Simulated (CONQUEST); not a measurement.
# CuS2 (Villamaninite) (Pa-3) in CONQUEST: reference runs, part 2 of 2

CONQUEST 1.3. The steps go on from the part before.

### Step 3. Single point, PBE (atoms moved at random, drawn with an rms of 0.05 Å)

Conquest_input

```
IO.Title CuS2
IO.Coordinates coords.dat
IO.FractionalAtomicCoords T
IO.Iprint 2
IO.Iprint_init 1
General.NumberOfSpecies 2
General.PseudopotentialType hamann
AtomMove.TypeOfRun static
AtomMove.FullStress T
Grid.GridCutoff 150
DM.SolutionMethod diagon
Diag.MPMesh T
Diag.GammaCentred T
Diag.MPMeshX 5
Diag.MPMeshY 5
Diag.MPMeshZ 5
Diag.kT 0.00183747
minE.SCTolerance 1e-6
SC.MaxIters 100
IO.AtomChargeOutput T
%block ChemicalSpeciesLabel
1 63.550 Cu
2 32.070 S
%endblock
```

coords.dat

```
   10.9398135081     0.0000000000     0.0000000000
    0.0000000000    10.9398135081     0.0000000000
    0.0000000000     0.0000000000    10.9398135081
12
  0.5037810000   0.5030170000   0.0070880000 1 T T T
  0.9947000000   0.5100140000   0.5028740000 1 T T T
  0.5040000000   0.9946290000   0.5063630000 1 T T T
  0.0013830000   0.0027560000   0.0009880000 1 T T T
  0.8982770000   0.1096660000   0.5989100000 2 T T T
  0.3948210000   0.9009530000   0.8977940000 2 T T T
  0.1054420000   0.3961520000   0.1049920000 2 T T T
  0.5994350000   0.6011940000   0.3889520000 2 T T T
  0.1075520000   0.8982290000   0.3959030000 2 T T T
  0.6029000000   0.1020300000   0.1034780000 2 T T T
  0.8971800000   0.6085400000   0.9000650000 2 T T T
  0.3966570000   0.4017270000   0.5934170000 2 T T T
```

Potentials or basis: PseudoDojo NC PBE, DZP, grid cutoff 150 Ha.

Run with:

```console
> OMP_NUM_THREADS=1 Conquest
```

Log:

```text
Simulation cell dimensions:    10.9398 a0 x    10.9398 a0 x    10.9398 a0

      Atomic coordinates (a0)
         Atom         X         Y         Z  Species
            1    5.5113    5.5029    0.0775        1
            2   10.8818    5.5795    5.5013        1
            3    5.5137   10.8811    5.5395        1
            4    0.0151    0.0302    0.0108        1
            5    9.8270    1.1997    6.5520        2
            6    4.3193    9.8563    9.8217        2
            7    1.1535    4.3338    1.1486        2
            8    6.5577    6.5770    4.2551        2
            9    1.1766    9.8265    4.3311        2
           10    6.5956    1.1162    1.1320        2
           11    9.8150    6.6573    9.8465        2
           12    4.3394    4.3948    6.4919        2

         Monkhorst-Pack mesh:   5 x   5 x   5 gamma-centred
        This calculation includes non-local pseudopotentials,
         with a maximum core radius of      7.11619042

    Job title: CuS2
    Job to be run: static calculation

    Ground state search:
      Support functions represented with PAO basis
      1:1 PAO to SF mapping
      Non-spin-polarised electrons
      Solving for the K matrix using diagonalisation
      Using Fermi-Dirac smearing

    Integration grid size:     64 x   64 x   64

    Integration grid spacing:  0.171 a0 x 0.171 a0 x 0.171 a0

    Number of species:  2
    --------------------------------------------------------
    |   #  mass (au)  Charge (e)  SF Rad (a0)  NSF  Label  |
    --------------------------------------------------------
    |   1     63.550      19.000        7.350   19  Cu     |
    |   2     32.070       6.000        6.325   13  S      |
    --------------------------------------------------------
          SCF tolerance:                 0.00000100
          SCF iterations:               100

    The functional used will be GGA PBE96

           radial cut-off to be used is taken to be max PAO cut-off radius for this species:    7.116190

           greatest ang. mom. for making density from PAOs:  2

           radial cut-off to be used is taken to be max PAO cut-off radius for this species:    6.083497

           greatest ang. mom. for making density from PAOs:  2
    Minimum blocs/proc is     4096. Maximum blocs/proc is     4096
    set_atom_dens: In set_atomic_density, electrons :     124.000000000000
 matrix_size & matrix_size_padH =          180         180

    Screened ion int: energy:    -722.773505220070 Ha

    new_SC_potl: Starting.  Tolerance:  0.10000E-05

    PulayMixSC: Starting Pulay mixing, A_up =  0.500 A_dn =  0.500
    PulayMixSC: Spin non-polarised calculation.
          Harris-Foulkes Energy            :      -846.901059161075182 Ha
          GroundState Energy (E-(1/2)TS)   :      -846.902528645241659 Ha
          Free Energy (E-TS)               :      -846.903998129408137 Ha
          DFT Total Energy                 :      -845.613671048042079 Ha
          Total number of electrons        :       123.999999999999986
    PulayMixSC: Pulay iteration     1 residual:              0.43217E-02
          Harris-Foulkes Energy            :      -847.125235784894471 Ha
          GroundState Energy (E-(1/2)TS)   :      -847.125727029731934 Ha
          Free Energy (E-TS)               :      -847.126218274569396 Ha
          DFT Total Energy                 :      -845.851714402430389 Ha
          Total number of electrons        :       124.000042641951381
    PulayMixSC: Pulay iteration     2 residual:              0.39495E-02
          Harris-Foulkes Energy            :      -846.692991118461805 Ha
          GroundState Energy (E-(1/2)TS)   :      -846.693519632619768 Ha
          Free Energy (E-TS)               :      -846.694048146777618 Ha
          DFT Total Energy                 :      -846.620146238364327 Ha
          Total number of electrons        :       124.000054055955260
    PulayMixSC: Pulay iteration     3 residual:              0.10040E-02
          Harris-Foulkes Energy            :      -846.678964563549812 Ha
          GroundState Energy (E-(1/2)TS)   :      -846.679629729669045 Ha
          Free Energy (E-TS)               :      -846.680294895788165 Ha
          DFT Total Energy                 :      -846.654982327287371 Ha
          Total number of electrons        :       124.000071083741815
    PulayMixSC: Pulay iteration     4 residual:              0.57714E-03
          Harris-Foulkes Energy            :      -846.674644432640548 Ha
          GroundState Energy (E-(1/2)TS)   :      -846.675275813429494 Ha
          Free Energy (E-TS)               :      -846.675907194218439 Ha
          DFT Total Energy                 :      -846.669880519468848 Ha
          Total number of electrons        :       124.000080621603928
    PulayMixSC: Pulay iteration     5 residual:              0.20907E-03
          Harris-Foulkes Energy            :      -846.673897100274758 Ha
          GroundState Energy (E-(1/2)TS)   :      -846.674504739483837 Ha
          Free Energy (E-TS)               :      -846.675112378692802 Ha
          DFT Total Energy                 :      -846.672721361018830 Ha
          Total number of electrons        :       124.000082759691139
    PulayMixSC: Pulay iteration     6 residual:              0.10982E-03
          Harris-Foulkes Energy            :      -846.673933263121512 Ha
          GroundState Energy (E-(1/2)TS)   :      -846.674532022375502 Ha
          Free Energy (E-TS)               :      -846.675130781629491 Ha
          DFT Total Energy                 :      -846.673064701635440 Ha
          Total number of electrons        :       124.000082491086900
    PulayMixSC: Pulay iteration     7 residual:              0.97453E-04
          Harris-Foulkes Energy            :      -846.673731124871438 Ha
          GroundState Energy (E-(1/2)TS)   :      -846.674337495380769 Ha
          Free Energy (E-TS)               :      -846.674943865890214 Ha
          DFT Total Energy                 :      -846.673729519678318 Ha
          Total number of electrons        :       124.000082750984475
    PulayMixSC: Pulay iteration     8 residual:              0.58941E-05
          Harris-Foulkes Energy            :      -846.673730991148318 Ha
          GroundState Energy (E-(1/2)TS)   :      -846.674337537051201 Ha
          Free Energy (E-TS)               :      -846.674944082954084 Ha
          DFT Total Energy                 :      -846.673726516106626 Ha
          Total number of electrons        :       124.000083093825324
    PulayMixSC: Pulay iteration     9 residual:              0.70107E-05
          Harris-Foulkes Energy            :      -846.673730512598922 Ha
          GroundState Energy (E-(1/2)TS)   :      -846.674337060827156 Ha
          Free Energy (E-TS)               :      -846.674943609055504 Ha
          DFT Total Energy                 :      -846.673729898702732 Ha
          Total number of electrons        :       124.000083183403206
    PulayMixSC: Pulay iteration    10 residual:              0.25675E-05
          Harris-Foulkes Energy            :      -846.673730076206084 Ha
          GroundState Energy (E-(1/2)TS)   :      -846.674336679093244 Ha
          Free Energy (E-TS)               :      -846.674943281980404 Ha
          DFT Total Energy                 :      -846.673729930365653 Ha
          Total number of electrons        :       124.000083545451844
    PulayMixSC: Pulay iteration    11 residual:              0.90640E-06
    PulayMixSC: Reached SCF tolerance of  0.90640E-06 after     11 iterations
      | Number of electrons      =       124.000084
      |* band energy as 2Tr[K.H] =      -133.637916543663749 Ha
      |  screened ion-ion energy =      -722.773505220069524 Ha
      |  Ha correction           =         7.700700691796095 Ha
      |  XC correction           =         2.037005558610149 Ha
      | GS Energy as E-(1/2)TS   =      -846.674336679093244 Ha
      | Free Energy as E-TS      =      -846.674943281980404 Ha
      |* Harris-Foulkes energy   =      -846.673730076206084 Ha
      |* DFT total energy        =      -846.673729930365653 Ha
      |  estimated accuracy      =        -0.000000145840431 Ha

    force: Forces on atoms (Ha/a0)
    force:  Atom   X              Y              Z
    force:     1  -0.0022409734  -0.0012398273  -0.0071127608
    force:     2   0.0018204708  -0.0025797491  -0.0008796185
    force:     3   0.0000336723   0.0028823383  -0.0023412585
    force:     4  -0.0009986193   0.0010645315  -0.0010481973
    force:     5   0.0040786849  -0.0070856416  -0.0013063649
    force:     6   0.0042834489  -0.0007460190   0.0002928332
    force:     7  -0.0065231369   0.0081525253  -0.0070847105
    force:     8   0.0048873056   0.0051900922   0.0052434964
    force:     9  -0.0069026242   0.0061623017   0.0058987595
    force:    10  -0.0006909499   0.0001622838  -0.0021435998
    force:    11   0.0049382601  -0.0073064294   0.0023501294
    force:    12  -0.0019768809  -0.0046257183   0.0088702859

    force: Maximum force :        0.00887029(Ha/a0) on atom        12 in z direction
    force: Force Residual:        0.00776086 Ha/a0
    force: Total stress:         -1.83159777    -0.68217022     0.18208127 GPa
                            -0.68217022    -1.82023182     0.07657946
                             0.18208127     0.07657946    -2.13866368
    force: Average pressure:      1.93016443 GPa

    force: Finished force
    get_E_and_F: Change in energy during last step of electronic optimisation:  0.43639E-06

    BIBLIOGRAPHY: Please consider citing the following references in the conquest.bib file

    CONQUEST:         Bowler2002pt, Miyazaki2004, Nakata2020
    Basis:            Bowler2019
    DM:               Bowler:2006xr
    Pseudopotentials: Hamann2013, Bowler2019
    XC functional:    Perdew1996
```

It took 4.2 min on 1 thread of Intel Xeon Platinum 8259CL at 2.50GHz (Skylake/Cascade Lake), shared host; peak memory 1.8 GiB.

Results:

* Free energy: -23039.1989 eV
* Pressure: 1.9 GPa
* Largest force: 0.649 eV/Å
* Band gap on the k mesh: none (metal or under the smearing width)

Forces on the atoms (eV/Å):
```
Cu  -0.115 -0.064 -0.366
Cu   0.094 -0.133 -0.045
Cu   0.002  0.148 -0.120
Cu  -0.051  0.055 -0.054
S    0.210 -0.364 -0.067
S    0.220 -0.038  0.015
S   -0.335  0.419 -0.364
S    0.251  0.267  0.270
S   -0.355  0.317  0.303
S   -0.036  0.008 -0.110
S    0.254 -0.376  0.121
S   -0.102 -0.238  0.456
```

Caveat: the basis of atomic orbitals isn't converged, which shifts pressures, moduli and gaps; the run has no spin polarisation.
